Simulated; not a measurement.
Runs of the program on NiTe2 (Melonite). Symmetry: P-3m1, No. 164, trigonal system. Conventional cell: a = 3.861 Å, b = 3.861 Å, c = 5.297 Å, α = 90.00°, β = 90.00°, γ = 120.00°. Around Te (site symmetry 3m) lie 3 Ni at 2.59 Å. Ni (site symmetry -3m) is surrounded by 6 Te at 2.59 Å.

```tsv
task	level	cell	k mesh	smearing	atoms under strain	gap on the mesh (eV)	pressure (GPa)	moment (μB)	relaxed volume (Å³/atom)
elastic constants	LDA	as given	6 × 6 × 4	fermi-dirac 0.05 eV	relaxed	none	(a)	0.00	-
phonons	LDA	as given	6 × 6 × 4	fermi-dirac 0.05 eV	-	none	-	0.00	-
relaxation of cell and atoms	PBEsol+D4	relaxed	8 × 8 × 5	fermi-dirac 0.05 eV	-	-	0.0	0.00	21.12
relaxation of cell and atoms	PBE+D4	relaxed	8 × 8 × 5	fermi-dirac 0.05 eV	-	-	0.0	0.00	21.83
relaxation of cell and atoms	PBEsol+D3(BJ)	relaxed	8 × 8 × 5	fermi-dirac 0.05 eV	-	none	0.0	0.00	(b)
single point	PBE	as given	8 × 8 × 5	gaussian 0.03 eV	-	none	1.0	0.00	-
```

Alike in all rows: potentials or basis built-in PAW; spin collinear, ferromagnetic start; cutoff (eV) 420.

Q: Fill in the values left out.

A: (a) -4.1; (b) 20.71.

Caveats: the PAW data sets come from PBE, with cores solved anew for the run's functional, which leaves a small shift of forces and pressure (some runs); the starting moments weren't kept (some runs); the plane-wave basis is chosen anew once the cell has moved, so the energies of steps on either side of that aren't comparable (some runs); the cell is more than 3 GPa from zero pressure, which shifts response properties (some runs); elastic constants of metals need much finer meshes, so these are rough (some runs); pairwise dispersion overbinds metals, which lowers pressure and volume (some runs).

A k mesh can miss the band edges, and the runs leave out spin-orbit coupling on Te.

A gap of «none» marks a metal or a gap under the smearing width.

Wall-clock times: PBE single point (3 atoms), 4.6 s; PBE+D4 cell relaxation (3 atoms), 19 s; PBEsol+D3(BJ) cell relaxation (3 atoms), 22 s; PBEsol+D4 cell relaxation (3 atoms), 24 s; LDA phonon run, 31 s; LDA elastic-constant run (3 atoms), 39 s. They ran on 2 threads of Intel Xeon Platinum 8488C (Sapphire Rapids). Launch command: `dft run input.yaml --threads 2 --pin off --max-ram 5632MiB --backend cpu --events-out ev --progress --plain --runs-dir out`. This isn't a like-for-like benchmark. The hosts were shared with other jobs. The program was a development build.
